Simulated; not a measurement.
Before relaxation, CH put at a hollow Al-P-Al site (AlP, F-43m (No. 216), (1 1 0) face):

```
CELL_PARAMETERS angstrom
3.87390 0.00000 0.00000
0.00000 5.47852 0.00000
0.00000 0.00000 25.91085
ATOMIC_POSITIONS crystal
Al 0.50000 0.50000 0.32805
P 0.00000 0.25000 0.32805
Al 0.00000 0.00000 0.40280
P 0.50000 0.75000 0.40280
Al 0.50000 0.49928 0.48047
P 0.00000 0.25217 0.47801
Al 0.00000 0.93001 0.53585
P 0.50000 0.72521 0.55801
C 0.50000 0.19508 0.52173
H 0.50000 0.19508 0.56418
```

The calculation used an electronic-structure code, DFT r2SCAN, scalar-relativistic, plane waves, PAW. Settings: cutoff 500 eV, Γ-centred mesh 7×5×1 on the computed 10-atom cell, Gaussian smearing of 0.05 eV; collinear spin from starting moments 0 0 0 0 0 0 0 0 1 0 μB. A dipole correction removes the field between periodic images along c.

Atoms 1, 2, 3, 4 (counted from 1) are held. The cell is fixed. Force threshold 0.03 eV/Å.

```
step E − E_final (eV) largest force (eV/Å)
   1             1.708                 1.142
   2             1.514                 1.068
   3             1.339                 1.309
   4             1.213                 1.565
   5             1.121                 0.834
   6             0.958                 0.948
   7             0.745                 0.719
   8             0.550                 0.762
   9             0.381                 1.091
  10             0.287                 0.764
  11             0.079                 0.824
  12             0.107                 1.642
  13             0.042                 0.650
  14             0.008                 0.272
  15             0.001                 0.056
  16             0.000                 0.020
```

Q: What is the final structure?

A:
```xyz
10
Lattice="3.8739 0.0000 0.0000 0.0000 5.4785 0.0000 0.0000 0.0000 25.9108" Properties=species:S:1:pos:R:3 pbc="T T T"
Al    1.9369    2.7393    8.5000
P     0.0000    1.3696    8.5000
Al    0.0000    0.0000   10.4369
P     1.9369    4.1089   10.4369
Al    1.9369    3.4048   12.7269
P     0.0000    0.9621   12.5464
Al    0.0000   -0.4645   14.3588
P     1.9369    4.0181   15.0557
C     1.9369    1.5021   12.9484
H     1.9369    1.4192   14.0413
```

The end is the local minimum or symmetric point that this start leads to. The slab is only 5.8 Å thick, so the energy isn't converged with thickness.

Cost: 1 run of about 51 core-minutes, on Intel Xeon Processor @ 2.70GHz (shared hosts).